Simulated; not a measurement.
C: the effect of functional

The system is C.

```
C
1.0
     2.16904   -1.25237    0.00000
     2.16904    1.25237    0.00000
    -1.40612    0.00000    3.57153
C
2
Direct
  0.16664 0.16664 0.99991
  0.83336 0.83336 0.00009
```

This is a stacking variant of graphite.

The cell isn't the ideal one: volume scaled by 1.06.

Alike in all runs:

```yaml
Program: an electronic-structure code
Task: single point
Potentials_or_basis: all-electron LAPW, scalar-relativistic
Basis_error_allowed: 0.001 eV/atom
k_mesh: 13 × 13 × 8
Occupations: fermi-dirac, width 0.05 eV
Spin: no spin polarisation
```

**Question.** One run gave: gap on the mesh 0.88 eV; pressure -17.9 GPa. Which functional did it use?
A. LDA
B. r2SCAN
C. PBEsol

**Answer.** A.

| functional | cutoff | gap on the mesh (eV) | pressure (GPa) |
| --- | --- | --- | --- |
| LDA | 513 eV (chosen from the basis error) | 0.88 | -17.9 |
| PBEsol | 509 eV (chosen from the basis error) | 0.90 | -13.4 |
| r2SCAN | 509 eV (chosen from the basis error) | 0.97 | -14.8 |

Caveats: an odd mesh through Γ misses points on the zone boundary, where band edges often lie; this functional lacks dispersion, which binds the layers, so the pressure and a relaxed spacing across them are unreliable (some runs).

Runs at the PBE level aren't shown here.

Wall times with 2 atoms in the input: LDA single point, 73 s; PBEsol single point, 74 s; r2SCAN single point, 77 s. They ran on one thread of Intel Xeon at 2.5 GHz (Skylake/Cascade Lake). Launch command: `dft run input.yaml --threads 1 --pin off --max-ram 3072MiB --backend cpu --events-out ev --progress --plain --runs-dir out`. This isn't a like-for-like benchmark. The hosts were shared, and the program was a development build.
